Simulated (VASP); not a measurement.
A run of VASP 6.6.1:

Contents of INCAR:

```
SYSTEM = YN
PREC = Accurate ; ENCUT = 520
EDIFF = 1E-6 ; ISMEAR = 0
SIGMA = 0.01 ; LREAL = .False.
LASPH = .True. ; NELM = 100
ALGO = Normal ; ISIF = 2
LWAVE = .False. ; LCHARG = .False.
GGA = PS ; NBANDS = 15
```

Contents of KPOINTS:

```
regular mesh
0
Gamma
  6 6 6
  0 0 0
```

File POSCAR:

```
YN
1.0
    0.0000000000      2.6479930000      2.6479930000
    2.6479930000      0.0000000000      2.6479930000
    2.6479930000      2.6479930000      0.0000000000
Y N
1 1
Direct
    0.0000000000      0.0000000000      0.0000000000
    0.7500000000      0.7500000000      0.7500000000
```

Potentials or basis: VASP PAW PBE potentials, release 64 (Y_sv, N).

Command:

```bash
$ cat potpaw_PBE.64/Y_sv/POTCAR potpaw_PBE.64/N/POTCAR > POTCAR
$ mpirun -np 1 vasp_std > vasp.out
```

Hardware: 1 thread of Intel(R) Xeon(R) Platinum 8488C (Sapphire Rapids) (shared host).

Estimate the wall time of this run.

It took 8 s on 1 thread of Intel(R) Xeon(R) Platinum 8488C (Sapphire Rapids), on a shared host, peak memory 0.17 GiB. Counts: scf iterations 13, k points 16.
